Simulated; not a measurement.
# Sb$_{2}$Au (Fm-3m) under several functionals

Plane-wave DFT with scalar-relativistic PAW potentials. The same structure was relaxed (cell and atoms, symmetry kept) in separate runs at each level. No spin polarisation.

| level | cutoff (eV) | k mesh | V (Å³/atom) | a (Å) | B0 (GPa) |
| --- | --- | --- | --- | --- | --- |
| LDA | 420 | 12×12×12 | 25.336 | 6.724 | – |
| PBEsol | 420 | 12×12×12 | 25.918 | 6.775 | – |
| r2SCAN | 500 | 10×10×10 | 26.638 | 6.837 | 78 |
| PBE | 420 | 10×10×10 | 27.153 | 6.881 | 71 |

Problem. Where does PBE+D3(BJ) (420 eV, k mesh 10×10×10) fall?

Solution. V (Å³/atom) 26.055, a (Å) 6.787. Its volume is between those of PBEsol and r2SCAN. The usual order of volumes, LDA < PBEsol < PBE, holds here (25.336, 25.918, 27.153 Å³/atom). As a rule LDA overbinds; PBEsol, built on the gradient expansion of slowly varying densities, lies between LDA and PBE; PBE's stronger gradient term for exchange weakens bonds. Adding D3 to PBE changes the volume by -4.0 %; the term is attractive, so it pulls cells in. In metals the pairwise form ignores screening by the conduction electrons, so it can pull in too far. r2SCAN lies 1.9 % under PBE in volume. B0 goes from 78.1 to 71.4 GPa as the volume grows by 1.9 %; on one curve with B' = 5.0 the volume alone, B ∝ V^(−B'), would give 70.9 GPa, and the rest of the difference is the functional's own stiffness.

Spin–orbit coupling is left out, which can shift energies with elements as heavy as these.

Wall-clock times with 3 atoms in the input, where recorded: PBE single point (7 runs), 5.6 to 9.7 s each; r2SCAN single point (3 runs), 15 to 16 s each; PBE cell relaxation, 28 s; r2SCAN cell relaxation, 32 s; PBE+D3(BJ) cell relaxation, 38 s; PBEsol cell relaxation, 41 s; LDA cell relaxation, 78 s. They ran on one thread of various Arm Neoverse processors (where recorded). This isn't a like-for-like benchmark. Some hosts were shared, and the program was a development build.
